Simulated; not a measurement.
## FeCO3, settings compared

input.yaml:

```yaml
crystal:
  lattice:
    - [2.35102861, 1.35736591, 5.15215848]
    - [-2.35102861, 1.35736591, 5.15215848]
    - [0.0, -2.71473183, 5.15215848]
  atoms:
    - { symbol: Fe, position: [0.0, 0.0, 0.0] }
    - { symbol: Fe, position: [0.5, 0.5, 0.5] }
    - { symbol: C, position: [0.25, 0.25, 0.25] }
    - { symbol: C, position: [0.75, 0.75, 0.75] }
    - { symbol: O, position: [0.5245, 0.9755, 0.25] }
    - { symbol: O, position: [0.25, 0.5245, 0.9755] }
    - { symbol: O, position: [0.9755, 0.25, 0.5245] }
    - { symbol: O, position: [0.4755, 0.0245, 0.75] }
    - { symbol: O, position: [0.75, 0.4755, 0.0245] }
    - { symbol: O, position: [0.0245, 0.75, 0.4755] }
  symmetry: { tolerance: 0.0003 }
kpoints:
  mp_grid: { grid: [5, 5, 5], shift: [0, 0, 0] }
magnetization:
  spin_polarized: false
scf:
  occupations: { method: fermi_dirac }
hamiltonian:
  pseudopotentials: { kind: paw }
  xc: r2scan
basis:
  ecutwfc: 500
output:
  forces: true
  stress: true
  eigenvalues: true
```

Launch command:

```bash
dft run input.yaml --threads 1 --pin off --max-ram 2560MiB --backend cpu --events-out ev --progress --plain --runs-dir out
```

Origin of the cell: a database entry, scaled a little.

The smearing width isn't typed, so it takes its default of 0.1 eV.

Output of this run (shortened):

```
SCF iter   1: F=—  HF=-12881.740221 eV  Δρ=2.20e-2  dr2=2.35e-1  dr2_τ=1.17e0  defer=1
SCF iter   2: F=—  HF=-12882.054454 eV  Δρ=1.25e-2  dr2=4.36e-2  dr2_τ=9.07e-3  defer=30
SCF iter   3: F=—  HF=-12882.064606 eV  Δρ=5.91e-3  dr2=1.47e-2  dr2_τ=1.61e-3  defer=11
SCF iter   4: F=—  HF=-12882.066336 eV  Δρ=1.39e-3  dr2=8.23e-4  dr2_τ=1.77e-4  defer=11
SCF iter   5: F=—  HF=-12882.066438 eV  Δρ=2.72e-4  dr2=4.47e-5  dr2_τ=1.29e-5  defer=11
SCF iter   6: F=—  HF=-12882.066372 eV  Δρ=9.13e-5  dr2=5.05e-6  dr2_τ=5.88e-7  defer=11
SCF iter   7: F=—  HF=-12882.066375 eV  Δρ=2.01e-5  dr2=2.08e-7  dr2_τ=1.98e-8  defer=11
SCF iter   8: F=-12882.066375 eV  HF=-12882.066375 eV  Δρ=8.79e-6  dr2=2.50e-8  dr2_τ=2.62e-9
SCF 1 converged in 8 iterations: F = -12882.066375 eV  dr2 = 2.50e-8
SCF converged after 8 iterations
Free energy (F): -12882.066375 eV
Harris-Foulkes:  -12882.066375 eV  (|F-HF|=5.98e-9)
Internal energy: -12882.065507 eV  (E = F + TS)
E sigma→0 (E₀):  -12882.065941 eV
Entropy (-TS):   -0.000868 eV (-0.087 meV/atom)
Fermi energy:    8.780466 eV
--- Per-component energies (eV) ---
  E_band       = -900.680947
  E_kinetic    = 1917.317305
  E_local      = -8036.198843  (includes V_loc(G=0)·N_el)
  E_nonlocal   = 798.725273
  E_hartree    = 3155.313710
  E_xc         = -747.035742
  E_vxc        = -1080.673551  (∫ρ·V_xc dr)
  E_paw        = -3924.312025  (= ΣΔE_a)
  E_vpaw       = -881.981298  (= ΣTr[D̂ρ^β])
  E_aug_tail   = 0.006824  (compensation charges beyond the density's cutoff)
  E_vtau       = 71.498046  (kinetic-family band-sum trace: ∫τ·v_τ [+ j·A + Jᵃ·Aᵃ] dr)
  E_ewald      = -6045.061867
  E_core_change = -0.820143  (= ΣΔE_core)
  E_smearing   = -0.000868  (= −TS)
  Σ components = -12882.066375   (vs F -12882.066375, Δ=0.00e0)
--- Forces (eV/Å), atoms counted from 1 ---
  atom   1  Fe    -0.000000    -0.000000    -0.000000
[… 4 lines left out …]
  atom   6  O     -0.281516     0.487599     0.000000
  atom   7  O     -0.281516    -0.487599    -0.000000
  atom   8  O     -0.563031    -0.000000    -0.000000
  atom   9  O      0.281516    -0.487599    -0.000000
  atom  10  O      0.281516     0.487599     0.000000
  max |Σ_I F_I| component: 1.67e-16 eV/Å
--- Stress (GPa, compression-positive) ---
      -16.430029       0.000000       0.000000
        0.000000     -16.430029       0.000000
        0.000000       0.000000     -18.689940
  P = ⅓ Tr σ = -17.1833 GPa (-171.833 kbar)
```

The same input was run again with these changes:

1. `scf.mixing.algorithm` default → broyden; `scf.mixing.beta` default → 0.2; `scf.mixing.ndim` default → 8
2. `kpoints.mp_grid.grid` [5, 5, 5] → [8, 8, 8]; `hamiltonian.xc` r2scan → pbe
3. `hamiltonian.hubbard` default → { sites: [{ species: Fe, l: d, u_eff: 4.0 }], double_counting: fll }; `scf.mixing.algorithm` default → msr1; `scf.mixing.beta` default → 0.1; `kpoints.mp_grid.grid` [5, 5, 5] → [4, 4, 4]
4. `basis.ecutwfc` 500 → "400 eV"; `scf.occupations.method` fermi_dirac → cold; `scf.occupations.width` default → 0.025; `basis.xc_grid` default → 4

```json
{"run": "base", "end": "converged", "SCF iterations": "8", "P (GPa)": "-17.18", "max force component (eV/Å)": "0.563", "moment (μB)": "–", "ΔE(σ→0) (meV/atom)": "0"}
{"run": "1", "end": "converged", "SCF iterations": "12", "P (GPa)": "-17.18", "max force component (eV/Å)": "0.563", "moment (μB)": "–", "ΔE(σ→0) (meV/atom)": "0.00"}
{"run": "2", "end": "converged", "SCF iterations": "6", "P (GPa)": "-12.14", "max force component (eV/Å)": "1.076", "moment (μB)": "–", "ΔE(σ→0) (meV/atom)": "–"}
{"run": "3", "end": "converged", "SCF iterations": "14", "P (GPa)": "-14.14", "max force component (eV/Å)": "0.305", "moment (μB)": "–", "ΔE(σ→0) (meV/atom)": "–"}
{"run": "4", "end": "converged", "SCF iterations": "8", "P (GPa)": "-17.13", "max force component (eV/Å)": "0.572", "moment (μB)": "–", "ΔE(σ→0) (meV/atom)": "8.48"}
```

Energies are compared only where functional, datasets, charge and starting cell are the same.

Not properties of the system: run 3 (too coarse or loose: `kpoints.mp_grid.grid` = [4, 4, 4]).

Run 2: no spin polarisation, so a magnetic state may lie lower.
Run 4: the cutoff lies below the datasets' advice.

Time of the base run: 12 s of wall time on 1 CPU thread(s) of a shared host, from the program's own first density.
